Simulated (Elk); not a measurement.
LaZn (Pm-3m): loss function against momentum transfer

```
La Zn
1.0
     3.75000    0.00000    0.00000
     0.00000    3.75000    0.00000
     0.00000    0.00000    3.75000
La Zn
1 1
Cartesian
  1.8750 1.8750 1.8750
  0.0000 0.0000 0.0000
```

Unless marked otherwise, the numbers come from LDA, all-electron APW+lo in Elk 11.2.3 with local patches, scalar-relativistic. k mesh 6×6×6, line width of 0.109 eV, RKmax 7.5. Cell and positions are as listed in the database, not relaxed.

Random-phase approximation with local fields up to 2.2 bohr⁻¹ and an energy cutoff (emaxrf) of 41 eV, q along [100], window to 30 eV, curves smoothed by a further Gaussian of 0.3 eV.

(1) Where does the highest loss peak inside the window lie at each momentum transfer?

(2) Tabulate −Im 1/ε(q, E).

Answers

(1) 

| q (Å⁻¹) | peak (eV) | height |
| --- | --- | --- |
| 0.279 | 12.30 | 2.39 |
| 0.559 | 13.44 | 1.59 |
| 0.838 | 14.47 | 1.35 |

The highest peak can change from one feature to another as q grows.

(2) 

| E (eV) | q = 0.28 | q = 0.56 | q = 0.84 |
| --- | --- | --- | --- |
| 0.8 | 0.017 | 0.021 | 0.035 |
| 1.4 | 0.031 | 0.031 | 0.053 |
| 2.0 | 0.048 | 0.060 | 0.082 |
| 2.6 | 0.084 | 0.115 | 0.114 |
| 3.2 | 0.116 | 0.146 | 0.131 |
| 3.8 | 0.129 | 0.109 | 0.115 |
| 4.4 | 0.132 | 0.111 | 0.110 |
| 5.0 | 0.139 | 0.157 | 0.150 |
| 5.6 | 0.164 | 0.176 | 0.170 |
| 6.2 | 0.211 | 0.198 | 0.184 |
| 6.8 | 0.237 | 0.212 | 0.209 |
| 7.4 | 0.229 | 0.263 | 0.241 |
| 8.0 | 0.358 | 0.303 | 0.280 |
| 8.6 | 0.496 | 0.477 | 0.346 |
| 9.2 | 0.549 | 0.531 | 0.374 |
| 9.8 | 0.577 | 0.471 | 0.469 |
| 10.4 | 0.784 | 0.634 | 0.433 |
| 11.0 | 0.899 | 0.711 | 0.487 |
| 11.6 | 1.796 | 0.938 | 0.757 |
| 12.2 | 2.389 | 1.491 | 0.775 |
| 12.8 | 1.957 | 1.509 | 0.809 |
| 13.4 | 1.278 | 1.587 | 0.995 |
| 14.0 | 1.159 | 1.450 | 1.136 |
| 14.6 | 0.653 | 1.013 | 1.340 |
| 15.2 | 0.335 | 0.521 | 0.773 |
| 15.8 | 0.318 | 0.393 | 0.640 |
| 16.4 | 0.395 | 0.430 | 0.609 |
| 17.0 | 0.469 | 0.475 | 0.589 |
| 17.6 | 0.600 | 0.570 | 0.562 |
| 18.2 | 0.738 | 0.747 | 0.721 |
| 18.8 | 0.699 | 0.678 | 0.699 |
| 19.4 | 0.517 | 0.520 | 0.586 |
| 20.0 | 0.555 | 0.656 | 0.707 |
| 20.6 | 0.560 | 0.596 | 0.587 |
| 21.2 | 0.728 | 0.687 | 0.688 |
| 21.8 | 0.773 | 0.694 | 0.642 |
| 22.4 | 0.607 | 0.509 | 0.482 |
| 23.0 | 0.386 | 0.380 | 0.412 |
| 23.6 | 0.433 | 0.445 | 0.446 |
| 24.2 | 0.700 | 0.635 | 0.587 |
| 24.8 | 0.674 | 0.587 | 0.530 |
| 25.4 | 0.552 | 0.564 | 0.578 |
| 26.0 | 0.663 | 0.655 | 0.626 |
| 26.6 | 0.754 | 0.710 | 0.683 |
| 27.2 | 0.851 | 0.826 | 0.755 |
| 27.8 | 0.952 | 0.915 | 0.797 |
| 28.4 | 1.013 | 0.936 | 0.842 |
| 29.0 | 0.955 | 0.857 | 0.761 |
| 29.6 | 0.969 | 0.892 | 0.840 |

Caveats: coarse k mesh; filled d bands lie too high at this level, so their transitions start too early; this read-out of Elk was held against a second program or published values on a few crystals only; spectra summed at the mesh points alone; local fields cut at few waves; the k mesh is coarse, so small wiggles aren't features, and a higher peak can lie above the window.

Cost: 3 timed runs behind this (inputs of 2 atoms) needed 6.6 min of wall time each, on one thread of Arm Neoverse V1. Launch command: `OMP_NUM_THREADS=1 elk`. The hosts were shared, so the times are rough.
